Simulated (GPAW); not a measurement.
## CaF2: single point with LDA

CaF2:

```
Ca F
1.0
     3.74957    0.00000    0.00000
     0.00000    3.74957    0.00000
     0.00000    0.00000    3.02289
Ca F
1 2
Direct
  0.00000 0.00000 0.50000
  0.50000 0.00000 0.00000
  0.00000 0.50000 0.00000
```

The cell comes from a database or a generator and needn't be the stable form of this composition.

| Quantity | Value |
| --- | --- |
| Program | GPAW 26.7.0 |
| Task | single point |
| Functional | LDA |
| Potentials or basis | the program's PAW data sets (release 1.2.1) made for this functional |
| Cutoff | 800 eV |
| Basis | pw |
| k mesh | 7 × 7 × 9 |
| Occupations | gaussian, width 0.1 eV |
| Spin | no spin polarisation |
| Maxiter | 150 |

```
Pressure               : -9.2 GPa
Band gap on the k mesh : 4.97 eV, indirect (least direct gap 5.52 eV)
```

Stress tensor (GPa, compression positive):
```
-9.07  0.00  0.00
 0.00 -9.07  0.00
 0.00  0.00 -9.53
```

Levels at points of the mesh, in eV from the valence-band top:
```tsv
k point	band 10	band 11	band 12	band 13	band 14	band 15
(0.00, 0.00, 0.00)	-1.03	-0.55	-0.55	4.97	6.19	7.52
```

Run time: 28 s on 1 thread of Arm Neoverse V1 (shared host), peak memory 0.2 GiB.

Caveat: an odd mesh through Γ misses points on the zone boundary, where band edges often lie.
